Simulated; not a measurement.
# BaF2 (Frankdicksonite) (Fm-3m): a series of runs

One crystal, BaF2 (Frankdicksonite), is run at these levels: PBE, RPBE, revPBE; tasks: relaxation of cell and atoms.

Everything below comes from runs of the program. Logs are shortened: lines on timing, memory, paths and dates and some standing lists are left out, and cuts for length are marked.

## (1) The crystal as given

Symmetry: Fm-3m, No. 225, cubic system. The conventional cell has a = 6.200 Å, b = 6.200 Å, c = 6.200 Å, α = 90.00°, β = 90.00°, γ = 90.00°. Around Ba (site symmetry m-3m) lie 8 F at 2.68 Å. Around F (site symmetry -43m) lie 4 Ba at 2.68 Å.

## (2) Relaxation of cell and atoms, PBE

input.yaml reads:

```yaml
crystal:
  lattice:
    - [0.0, 3.10005, 3.10005]
    - [3.10005, 0.0, 3.10005]
    - [3.10005, 3.10005, 0.0]
  atoms:
    - { symbol: Ba, position: [0.0, 0.0, 0.0] }
    - { symbol: F, position: [0.75, 0.75, 0.75] }
    - { symbol: F, position: [0.25, 0.25, 0.25] }
hamiltonian:
  xc: pbe
  pseudopotentials: { kind: paw }
kpoints:
  mp_grid: { grid: [8, 8, 8] }
scf:
  occupations: { method: fermi_dirac, width: 0.05 }
output:
  forces: true
  stress: true
  eigenvalues: true
  write_density: true
  write_potential: true
  elf: true
  volumetric_format: npy
relax:
  f_tol: 0.01
  max_steps: 40
  cell: { stress_tol: 0.05 }
```

Potentials or basis: built-in PAW.

Started as:

```sh
> dft run input.yaml --threads 2 --pin off --max-ram 5632MiB --backend cpu --events-out ev --progress --plain --runs-dir out
```

The program printed:

```text
Warning: RAYON_NUM_THREADS=2 ignored (pool sized by the plan → 2); use --threads N
Engine: dft, aarch64-unknown-linux-gnu
Pseudopotentials: kind: paw
Pseudopotential: Ba, paw, valence charge 10, recommended cutoff 420 eV (normal), Ba.paw
Pseudopotential: F, paw, valence charge 7, recommended cutoff 420 eV (normal), F.paw
Functional definition: PBE
  parameter kappa = 0.804
  parameter beta = 0.06672455060314922
  exchange = pbe_x(kappa = kappa, mu = beta*pi^2/3)
  correlation = pbe_c(beta = beta)
Crystal: 3 atoms, lattice volume = 59.585 Å³
Basis set: ecut = 420 eV, 1211 PW (Γ), exchange–correlation on 60×60×60 points (8 copies of the dense FFT grid, shifted against one another)
Bands: 16, of which v1, the nominal top of the filled ones, is band 12 counted from 1 (11 counted from 0)
Symmetry: 48 space group operations
Space group: Fm-3m (ITA 225), of the structure as read, at distance tolerance 3.9e-5 Å
k-points: 29 of 512
Non-local potential: Ba, projectors of the file, l = 0: 3, l = 1: 2, l = 2: 2, l = 3: 2
Non-local potential: F, projectors of the file, l = 0: 2, l = 1: 2, l = 2: 1
PAW form: soft (Blöchl's): semilocal exchange-correlation on the pseudo side does not see the compensation charge
PAW one-centre angular grid: Ba, 194 points (default); XC on 64 Gauss nodes
PAW one-centre angular grid: F, 110 points (default); XC on 64 Gauss nodes
Initial density: superposition of atomic densities (neutral atoms: chi_scale 0, normalization atom), corrected by the library's trained network
Initial wavefunctions: pseudopotential atomic-orbital guess
Functional: x = pbe(κ = 0.804, μ = 0.2195149727645171), c = pbe(β = 0.06672455060314922)
SCF iter   1: F=—  HF=-7572.403702 eV  |F-HF|=—  |Δ(HF+E_count)|=         —  Δρ=6.33e-4  dr2=1.99e-4  ethr=1.77e-3  ⟨swp⟩=7.5  Hψ=3196  notcnv=0
preconditioner: auto → none  [insulator: Δε(μ)=6.823 eV  Ē_g=16.739 eV  σ=0.050 eV  W_gap=1.00  n_scr=14 (ndim 8)  ℏωp=23.6 eV  f_vac=0.138  D(μ)=0.00/eV (n_scr^D=0)  ε∞_Penn≈3.0]
SCF iter   2: F=—  HF=-7572.404199 eV  |F-HF|=—  |Δ(HF+E_count)|=   4.97e-4  Δρ=9.23e-4  dr2=3.43e-4  ethr=8.28e-7  ⟨swp⟩=2.0  Hψ=1074  notcnv=0
SCF iter   3: F=—  HF=-7572.404161 eV  |F-HF|=—  |Δ(HF+E_count)|=   3.75e-5  Δρ=2.44e-4  dr2=2.42e-5  ethr=8.28e-7  ⟨swp⟩=2.0  Hψ=637  notcnv=0
SCF iter   4: F=—  HF=-7572.404332 eV  |F-HF|=—  |Δ(HF+E_count)|=   1.71e-4  Δρ=1.53e-4  dr2=1.21e-5  ethr=1.01e-7  ⟨swp⟩=2.1  Hψ=814  notcnv=0
SCF iter   5: F=—  HF=-7572.404330 eV  |F-HF|=—  |Δ(HF+E_count)|=   1.82e-6  Δρ=6.72e-5  dr2=2.16e-6  ethr=5.04e-8  ⟨swp⟩=2.4  Hψ=614  notcnv=0
SCF iter   6: F=—  HF=-7572.404330 eV  |F-HF|=—  |Δ(HF+E_count)|=   4.11e-7  Δρ=2.65e-5  dr2=3.63e-7  ethr=9.00e-9  ⟨swp⟩=2.4  Hψ=597  notcnv=0
SCF iter   7: F=-7572.404330 eV  HF=-7572.404330 eV  |F-HF|=2.26e-8  |Δ(HF+E_count)|=   9.07e-8  Δρ=6.97e-6  dr2=2.54e-8  ethr=4.17e-10  ⟨swp⟩=6.4  Hψ=3105  notcnv=0
SCF 1 converged in 7 iterations: F = -7572.404330 eV  dr2 = 2.54e-8
relax step   1: F+E_penalty+E_count = -7572.40432986 eV  Δ(F+E_penalty+E_count) = +0.000e0 eV  max|allowed force component| = 8.481e-18 eV/Å  Δτ_max = 0.0000 Å  P = +1.271 GPa  Ω = 59.585 Å³  (7 SCF iters, dr2 threshold 1.00e-7 eV, accepted)
Crystal: 3 atoms, lattice volume = 62.321 Å³
Basis set: ecut = 420 eV, 1243 PW (Γ), exchange–correlation on 60×60×60 points (8 copies of the dense FFT grid, shifted against one another)
Initial density: handed on by an earlier stage of this run
Initial wavefunctions: those handed on with the density
iter 1 solved again at ethr=3.20e-5 eV; its pass at ethr=3.10e-3 eV (dr2=7.69e-3 eV) is discarded
SCF iter   1: F=—  HF=-7572.398692 eV  |F-HF|=—  |Δ(HF+E_count)|=         —  Δρ=2.89e-3  dr2=7.76e-3  ethr=3.20e-5  ⟨swp⟩=1.3  Hψ=3462  notcnv=0
preconditioner: auto → none  [insulator: Δε(μ)=6.680 eV  Ē_g=16.572 eV  σ=0.050 eV  W_gap=1.00  n_scr=14 (ndim 8)  ℏωp=23.0 eV  f_vac=0.144  D(μ)=0.00/eV (n_scr^D=0)  ε∞_Penn≈2.9]
[... 30 lines left out ...]
basis re-selected at this cell: Δ(F+E_penalty+E_count) = -3.356e-3 eV, ΔP = +0.123 GPa vs the last step (what re-selecting the basis moved, of the pressure what is left beyond the Pulay correction that the steps carried, after the strain that the cell walked since its last selection, with what the two solves' SCF thresholds leave and, on support functions, any second-order correction that the steps lacked; it is no measure of the basis error at this ecutwfc). This SCF's stress stands 8.68e-2 GPa from its target on what of the cell is left free (relax.cell.stress_tol is 5.00e-2 GPa) and its largest allowed force component is 1.77e-17 eV/Å (relax.f_tol is 1.00e-2 eV/Å): not within both, so this SCF does not close the relaxation
Crystal: 3 atoms, lattice volume = 60.918 Å³
iter 1 solved again at ethr=2.63e-8 eV; its pass at ethr=3.10e-3 eV (dr2=6.31e-6 eV) is discarded
SCF iter   1: F=—  HF=-7572.409122 eV  |F-HF|=—  |Δ(HF+E_count)|=         —  Δρ=8.85e-5  dr2=6.98e-6  ethr=2.63e-8  ⟨swp⟩=2.0  Hψ=3295  notcnv=0
preconditioner: auto → none  [insulator: Δε(μ)=6.734 eV  Ē_g=16.641 eV  σ=0.050 eV  W_gap=1.00  n_scr=14 (ndim 8)  ℏωp=23.3 eV  f_vac=0.140  D(μ)=0.00/eV (n_scr^D=0)  ε∞_Penn≈3.0]
SCF iter   2: F=—  HF=-7572.409218 eV  |F-HF|=—  |Δ(HF+E_count)|=   9.55e-5  Δρ=8.28e-5  dr2=2.09e-6  ethr=2.63e-8  ⟨swp⟩=2.1  Hψ=741  notcnv=0
SCF iter   3: F=—  HF=-7572.409217 eV  |F-HF|=—  |Δ(HF+E_count)|=   3.35e-7  Δρ=2.03e-5  dr2=2.76e-7  ethr=8.69e-9  ⟨swp⟩=2.0  Hψ=783  notcnv=0
SCF iter   4: F=—  HF=-7572.409217 eV  |F-HF|=—  |Δ(HF+E_count)|=   4.95e-8  Δρ=5.97e-6  dr2=1.98e-8  ethr=1.15e-9  ⟨swp⟩=2.6  Hψ=693  notcnv=0
SCF iter   5: F=-7572.409217 eV  HF=-7572.409217 eV  |F-HF|=5.30e-10  |Δ(HF+E_count)|=   1.30e-8  Δρ=8.01e-7  dr2=3.54e-10  ethr=7.85e-11  ⟨swp⟩=8.2  Hψ=3278  notcnv=0
SCF 5 converged in 5 iterations: F = -7572.409217 eV  dr2 = 3.54e-10
relax step   5: F+E_penalty+E_count = -7572.40921742 eV  Δ(F+E_penalty+E_count) = +1.816e-4 eV  max|allowed force component| = 1.773e-17 eV/Å  Δτ_max = 0.0000 Å  P = +0.008 GPa  Ω = 60.918 Å³  energy of the carried Pulay correction = -2.067e-4 eV  (5 SCF iters, dr2 threshold 1.88e-8 eV, accepted)
iter 1 solved again at ethr=8.20e-7 eV; its pass at ethr=3.10e-3 eV (dr2=1.97e-4 eV) is discarded
SCF iter   1: F=—  HF=-7572.409512 eV  |F-HF|=—  |Δ(HF+E_count)|=         —  Δρ=2.22e-5  dr2=4.38e-8  ethr=8.20e-7  ⟨swp⟩=2.3  Hψ=4256  notcnv=0
eigensolver tolerance schedule: the retry pair's looser diagonalisation over-reported the residual by 4486.99 of it (diagonalisation noise at an unbounded share of the residual, at the tolerance the schedule requests for it); recorded, not acted on — ethr = c·dr2/N_el stays at c = 1.0e-1
preconditioner: auto → none  [insulator: Δε(μ)=6.731 eV  Ē_g=16.640 eV  σ=0.050 eV  W_gap=1.00  n_scr=14 (ndim 8)  ℏωp=23.3 eV  f_vac=0.140  D(μ)=0.00/eV (n_scr^D=0)  ε∞_Penn≈3.0]
SCF iter   2: F=—  HF=-7572.409609 eV  |F-HF|=—  |Δ(HF+E_count)|=   9.64e-5  Δρ=9.78e-6  dr2=1.53e-8  ethr=1.83e-10  ⟨swp⟩=3.0  Hψ=1036  notcnv=0
SCF iter   3: F=—  HF=-7572.409609 eV  |F-HF|=—  |Δ(HF+E_count)|=   1.08e-8  Δρ=5.32e-6  dr2=3.60e-9  ethr=6.36e-11  ⟨swp⟩=2.0  Hψ=637  notcnv=0
SCF iter   4: F=—  HF=-7572.409609 eV  |F-HF|=—  |Δ(HF+E_count)|=   2.53e-9  Δρ=8.21e-7  dr2=1.76e-10  ethr=1.50e-11  ⟨swp⟩=2.0  Hψ=783  notcnv=0
SCF iter   5: F=-7572.409609 eV  HF=-7572.409609 eV  |F-HF|=4.55e-12  |Δ(HF+E_count)|=  2.00e-11  Δρ=1.73e-7  dr2=5.06e-12  ethr=1.00e-12  ⟨swp⟩=7.3  Hψ=2732  notcnv=0
SCF 6 converged in 5 iterations: F = -7572.409609 eV  dr2 = 5.06e-12
relax step   6: F+E_penalty+E_count = -7572.40960865 eV  Δ(F+E_penalty+E_count) = -3.912e-4 eV  max|allowed force component| = 1.927e-17 eV/Å  Δτ_max = 0.0000 Å  P = +0.012 GPa  Ω = 60.918 Å³  stress off target by 1.24e-2 GPa  SCF on the basis re-selected at this cell (its energy is not comparable with the rows above)  (5 SCF iters)
basis re-selected at this cell: Δ(F+E_penalty+E_count) = -3.912e-4 eV, ΔP = +0.004 GPa vs the last step (what re-selecting the basis moved, of the pressure what is left beyond the Pulay correction that the steps carried, after the strain that the cell walked since its last selection, with what the two solves' SCF thresholds leave and, on support functions, any second-order correction that the steps lacked; it is no measure of the basis error at this ecutwfc). This SCF's stress stands 1.24e-2 GPa from its target on what of the cell is left free (relax.cell.stress_tol is 5.00e-2 GPa) and its largest allowed force component is 1.93e-17 eV/Å (relax.f_tol is 1.00e-2 eV/Å): within both
SCF converged after 5 iterations
Free energy (F): -7572.409609 eV
Harris-Foulkes:  -7572.409609 eV  (|F-HF|=4.55e-12)
Internal energy: -7572.409609 eV  (E = F + TS)
E sigma→0 (E₀):  -7572.409609 eV
Fermi energy:    6.417933 eV
--- Per-component energies (eV) ---
  E_band       = -106.640695
  E_kinetic    = 583.080483
  E_local      = -1565.559902  (includes V_loc(G=0)·N_el)
  E_nonlocal   = 203.430401
  E_hartree    = 591.416396
  E_xc         = -329.906592
  E_vxc        = -342.932555  (∫ρ·V_xc dr)
  E_paw        = -5626.505870  (= ΣΔE_a)
  E_vpaw       = -167.496055  (= ΣTr[D̂ρ^β])
  E_aug_tail   = 0.004121  (compensation charges beyond the density's cutoff)
  E_ewald      = -1428.368646
  E_smearing   = -0.000000  (= −TS)
  E_closure    = 0.000000  (closes the sum)
  Σ components = -7572.409609   (vs F -7572.409609, Δ=0.00e0)
--- Forces (eV/Å), atoms counted from 1 ---
  atom   1  Ba     0.00000000    -0.00000000    -0.00000000
  atom   2  F     -0.00000000    -0.00000000    -0.00000000
  atom   3  F      0.00000000     0.00000000     0.00000000
  max |Σ_I F_I| component: 1.39e-17 eV/Å
--- Stress (GPa, compression-positive) ---
        0.012368      -0.000000      -0.000000
       -0.000000       0.012368       0.000000
       -0.000000      -0.000000       0.012368
  P = ⅓ Tr σ = 0.0124 GPa (0.124 kbar)
--- Band table (eV; the first three rows and the last of 29) ---
  k-point 0: bands = ["-20.1127", "-15.9686", "-15.9318", "-4.9788", "-4.9788", "-4.9788", "1.5183", "1.5183", "1.5183", "2.8440", "2.8440", "2.8440", "9.6593", "12.1131", "12.1131", "14.2084"]
  k-point 1: bands = ["-20.0863", "-15.9828", "-15.9642", "-5.0055", "-5.0012", "-5.0012", "1.5806", "1.5806", "1.6702", "2.7424", "2.8245", "2.8245", "10.0043", "12.0947", "12.0947", "14.0082"]
  k-point 2: bands = ["-20.0205", "-16.0590", "-16.0031", "-5.0640", "-5.0539", "-5.0539", "1.7255", "1.7255", "2.0370", "2.5338", "2.7839", "2.7839", "10.7981", "12.0739", "12.0739", "13.5647"]
  k-point 28: bands = ["-19.8549", "-16.1714", "-16.1714", "-5.3550", "-5.0882", "-5.0882", "1.7612", "2.3283", "2.5893", "2.5893", "2.6550", "2.7401", "10.4624", "12.6671", "12.7393", "12.7393"]
--- Relaxed structure (4 steps of the walk, 3 accepted, 2 SCFs on fresh bases) ---
  F+E_penalty+E_count = -7572.40960865 eV   max|allowed force component| = 1.927e-17 eV/Å   (the final SCF, on the basis selected at the relaxed cell)
  cell:  # Å, volume = 60.9178 Å³
    - [-7.006135105431305e-35, 3.1229956587434584, 3.1229956587434584]
    - [3.1229956587434584, -6.209986104891629e-35, 3.1229956587434584]
    - [3.1229956587434584, 3.1229956587434584, 7.404212485301404e-35]
  atoms:
    - { symbol: Ba, position: [1.402144122957362e-36, -1.8335730838673195e-36, 8.089293017061702e-37] }
    - { symbol: F, position: [0.7500000000000001, 0.7500000000000001, 0.7500000000000001] }
    - { symbol: F, position: [0.25, 0.25, 0.25] }
```

It took 7.2 s on 2 threads of Arm Neoverse V1, shared host; peak memory 0.34 GiB.

What came out:

- Free energy: -7572.4096 eV
- Relaxed volume: 20.31 Å³/atom
- Relaxed cell: a = 4.417 Å, b = 4.417 Å, c = 4.417 Å, α = 60.00°, β = 60.00°, γ = 60.00°
- Space group after relaxing (to 0.05 Å): Fm-3m (No. 225)
- Energy gained by relaxing: 1.8 meV/atom
- Ionic steps: 5
- Pressure after relaxing: 0.0 GPa
- Band gap on the k mesh: 6.73 eV, indirect (least direct gap 6.82 eV)

The path:
| step | energy change (eV) | largest force (eV/Å) | volume (Å³) |
| --- | --- | --- | --- |
| 1 | 0.0000 | 0.0000 | 59.58 |
| 2 | -0.0017 | 0.0000 | 60.83 |
| 3 | -0.0051 | 0.0000 | 60.83 |
| 4 | -0.0049 | 0.0000 | 60.92 |
| 5 | -0.0053 | 0.0000 | 60.92 |

Final structure:
```
Ba F
1.0
     0.00000    3.12300    3.12300
     3.12300    0.00000    3.12300
     3.12300    3.12300    0.00000
Ba F
1 2
Direct
  0.00000 0.00000 0.00000
  0.75000 0.75000 0.75000
  0.25000 0.25000 0.25000
```

Caveat: the plane-wave basis is chosen anew once the cell has moved, so the energies of steps on either side of that aren't comparable; the pressure holds a Pulay correction of +0.4 GPa for the finite cutoff; spin-orbit coupling is left out, which moves the levels of the heavy elements. PBE usually gives volumes a little too large and moduli too small.

## (3) Relaxation of cell and atoms, RPBE

input.yaml: that of step 2 with these lines changed.

```diff
@@ -10,3 +10,3 @@
 hamiltonian:
-  xc: pbe
+  xc: rpbe
   pseudopotentials: { kind: paw }
@@ -20,6 +20,2 @@
   eigenvalues: true
-  write_density: true
-  write_potential: true
-  elf: true
-  volumetric_format: npy
 relax:
```

Potentials or basis: built-in PAW.

Started as:

```sh
> dft run input.yaml --threads 2 --pin off --max-ram 5632MiB --backend cpu --events-out ev --progress --plain --runs-dir out
```

Run time: 9.7 s. Hardware: 2 threads of Arm Neoverse V1, shared host; peak memory 0.35 GiB.

Results (log left out):

| Item | Value |
| --- | --- |
| Free energy | -7586.1751 eV |
| Relaxed volume | 21.41 Å³/atom |
| Relaxed cell | a = 4.495 Å, b = 4.495 Å, c = 4.495 Å, α = 60.00°, β = 60.00°, γ = 60.00° |
| Space group after relaxing (to 0.05 Å) | Fm-3m (No. 225) |
| Energy gained by relaxing | 18.5 meV/atom |
| Ionic steps | 7 |
| Pressure after relaxing | 0.0 GPa |
| Band gap on the k mesh | 6.78 eV, indirect (least direct gap 6.83 eV) |

The path:
| step | energy change (eV) | largest force (eV/Å) | volume (Å³) |
| --- | --- | --- | --- |
| 1 | 0.0000 | 0.0000 | 59.58 |
| 2 | -0.0406 | 0.0000 | 63.95 |
| 3 | -0.0414 | 0.0000 | 63.68 |
| 4 | -0.0547 | 0.0000 | 63.68 |
| 5 | -0.0545 | 0.0000 | 64.14 |
| 6 | -0.0543 | 0.0000 | 64.23 |
| 7 | -0.0554 | 0.0000 | 64.23 |

Final structure:
```yaml
crystal:
  lattice:
    - [0.00000, 3.17864, 3.17864]
    - [3.17864, 0.00000, 3.17864]
    - [3.17864, 3.17864, 0.00000]
  atoms:
    - { symbol: Ba, position: [0.00000, 0.00000, 0.00000] }
    - { symbol: F, position: [0.75000, 0.75000, 0.75000] }
    - { symbol: F, position: [0.25000, 0.25000, 0.25000] }
```

Levels at points of the mesh, in eV from the valence-band top:
| k point | band 8 | band 9 | band 10 | band 11 | band 12 | band 13 | band 14 | band 15 | band 16 |
| --- | --- | --- | --- | --- | --- | --- | --- | --- | --- |
| (0.00, 0.00, 0.00) | -1.23 | -1.23 | -0.05 | -0.05 | -0.05 | 6.78 | 9.04 | 9.04 | 10.90 |
| (0.00, 0.00, -0.50) | -0.88 | -0.55 | -0.34 | -0.17 | -0.17 | 8.85 | 9.02 | 9.02 | 9.56 |
| (0.00, -0.50, -0.50) | -0.35 | -0.35 | -0.25 | -0.25 | -0.09 | 7.33 | 8.78 | 10.30 | 11.41 |

Caveat: the plane-wave basis is chosen anew once the cell has moved, so the energies of steps on either side of that aren't comparable; the pressure holds a Pulay correction of +0.3 GPa for the finite cutoff; spin-orbit coupling is left out, which moves the levels of the heavy elements; the PAW data sets come from PBE, with cores solved anew for the run's functional, which leaves a small shift of forces and pressure. Zero-point motion and thermal expansion aren't in these numbers.

## (4) Relaxation of cell and atoms, revPBE

input.yaml: that of step 3 with these lines changed.

```diff
@@ -10,3 +10,3 @@
 hamiltonian:
-  xc: rpbe
+  xc: revpbe
   pseudopotentials: { kind: paw }
```

Started as:

```sh
> dft run input.yaml --threads 2 --pin off --max-ram 5632MiB --backend cpu --events-out ev --progress --plain --runs-dir out
```

Run time: 9.2 s. Hardware: 2 threads of Arm Neoverse V1, shared host; peak memory 0.34 GiB.

It converged, with:

```yaml
Free_energy: -7582.2440 eV
Relaxed_volume: 21.14 Å³/atom
Relaxed_cell: a = 4.476 Å, b = 4.476 Å, c = 4.476 Å, α = 60.00°, β = 60.00°, γ = 60.00°
Space_group_after_relaxing_to_0.05_Å: Fm-3m (No. 225)
Energy_gained_by_relaxing: 12.9 meV/atom
Ionic_steps: 7
Pressure_after_relaxing: 0.0 GPa
Band_gap_on_the_k_mesh: 6.84 eV, indirect (least direct gap 6.90 eV)
```

Step by step:
| step | energy change (eV) | largest force (eV/Å) | volume (Å³) |
| --- | --- | --- | --- |
| 1 | 0.0000 | 0.0000 | 59.58 |
| 2 | -0.0269 | 0.0000 | 63.19 |
| 3 | -0.0275 | 0.0000 | 62.98 |
| 4 | -0.0382 | 0.0000 | 62.98 |
| 5 | -0.0379 | 0.0000 | 63.35 |
| 6 | -0.0377 | 0.0000 | 63.41 |
| 7 | -0.0387 | 0.0000 | 63.41 |

Final structure:
```xyz
3
Lattice="0.0000 3.1651 3.1651 3.1651 0.0000 3.1651 3.1651 3.1651 0.0000" Properties=species:S:1:pos:R:3 pbc="T T T"
Ba    0.0000    0.0000    0.0000
F     4.7476    4.7476    4.7476
F     1.5825    1.5825    1.5825
```

Levels at points of the mesh, in eV from the valence-band top:
| k point | band 8 | band 9 | band 10 | band 11 | band 12 | band 13 | band 14 | band 15 | band 16 |
| --- | --- | --- | --- | --- | --- | --- | --- | --- | --- |
| (0.00, 0.00, 0.00) | -1.28 | -1.28 | -0.06 | -0.06 | -0.06 | 6.84 | 9.08 | 9.08 | 10.99 |
| (0.00, 0.00, -0.50) | -0.91 | -0.57 | -0.34 | -0.17 | -0.17 | 8.90 | 9.07 | 9.07 | 9.64 |
| (0.00, -0.50, -0.50) | -0.35 | -0.35 | -0.27 | -0.27 | -0.10 | 7.37 | 8.83 | 10.38 | 11.52 |

Caveat: the plane-wave basis is chosen anew once the cell has moved, so the energies of steps on either side of that aren't comparable; the pressure holds a Pulay correction of +0.3 GPa for the finite cutoff; spin-orbit coupling is left out, which moves the levels of the heavy elements; the PAW data sets come from PBE, with cores solved anew for the run's functional, which leaves a small shift of forces and pressure. Zero-point motion and thermal expansion aren't in these numbers.

## (5) Overview

```tsv
level	gap on the mesh (eV)	pressure (GPa)	relaxed volume (Å³/atom)
PBE	6.73	0.0	20.31
RPBE	6.78	0.0	21.41
revPBE	6.84	0.0	21.14
```

Alike in all rows: task relaxation of cell and atoms; potentials or basis built-in PAW; no spin polarisation; cell relaxed; k mesh 8 × 8 × 8; cutoff (eV) 420; smearing fermi-dirac 0.05 eV.

Caveats: the plane-wave basis is chosen anew once the cell has moved, so the energies of steps on either side of that aren't comparable; spin-orbit coupling is left out, which moves the levels of the heavy elements; the PAW data sets come from PBE, with cores solved anew for the run's functional, which leaves a small shift of forces and pressure (some runs).

Absolute energies hang on the potentials; compare differences alone.
